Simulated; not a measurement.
## Phonons of LiPd (P-6m2)

```yaml
crystal:
  lattice:
    - [2.74143, 0.00000, 0.00000]
    - [-1.37071, 2.37415, 0.00000]
    - [0.00000, 0.00000, 4.14711]
  atoms:
    - { symbol: Li, position: [0.00000, 0.00000, 0.00000] }
    - { symbol: Pd, position: [0.33333, 0.66667, 0.50000] }
```

The conventional cell has a = 2.741 Å, b = 2.741 Å, c = 4.147 Å, α = 90.00°, β = 90.00°, γ = 120.00°. Li (atom 1) is surrounded by 6 Pd at 2.61 Å and 6 Li at 2.74 Å. Pd (atom 2) is surrounded by 6 Li at 2.61 Å and 6 Pd at 2.74 Å.

Level of theory, where no other is named: PBEsol, all-electron LAPW, scalar-relativistic. k mesh 14×14×8, Fermi-Dirac smearing of 0.050 eV, basis error target 1 meV/atom. The cell was relaxed by PAW under this functional.

Atoms are displaced by 0.01 Å in the smallest supercells that hold the wave vectors of a 2×2×2 mesh. Negative values stand for unstable modes.

Problem. What are the phonon energies at the solved wave vectors, in THz?

Solution. 

```json
{"q": "0.000 0.000 0.000", "point": "Gamma", "modes (THz)": "5.71 (×2), 12.22"}
{"q": "0.500 0.000 0.000", "point": "M", "modes (THz)": "3.47, 3.57, 6.01, 8.19, 11.55, 13.94"}
{"q": "0.000 0.000 0.500", "point": "A", "modes (THz)": "1.47 (×2), 3.45, 5.57 (×2), 13.66"}
{"q": "0.500 0.000 0.500", "point": "L", "modes (THz)": "3.54, 3.90, 5.58, 8.06, 11.80, 12.99"}
```

Problem. Is the structure dynamically stable at these wave vectors?

Solution. Yes, no mode is unstable there; wave vectors off this mesh aren't tested.

Problem. How do the optical zone-centre modes decompose, and which are active?

Solution. Point group -6m2: Γ_opt = E' + A2''.

```tsv
label	THz	activity	mostly
E'	5.71	IR and Raman	Li (94 %)
A2''	12.22	IR	Li (94 %)
```

In a metal the activity is that of symmetry alone; free carriers screen the infrared modes.

Problem. How well do frozen-core PAW files reproduce these all-electron values?

Solution. With a cutoff of 420 eV and displacements of 0.00125 Å, the r.m.s. difference over the modes is 0.2 cm⁻¹; the largest difference is 385.6 (PAW) against 385.3 cm⁻¹ (LAPW).

Known limits: responses of metals move with mesh and smearing; the frozen-core PAW files of the compared runs were fitted under PBE, their cores solved anew for this functional.

Timing: of two timed runs behind this (PBEsol phonon), the shorter took 13 min of wall time and the longer 83 min, on one thread of Arm Neoverse V2. Launch command: `dft run input.yaml --threads 1 --pin off --max-ram 3072MiB --backend cpu --events-out ev --progress --plain --runs-dir out`. The hosts were shared with other jobs. The program was a development build.
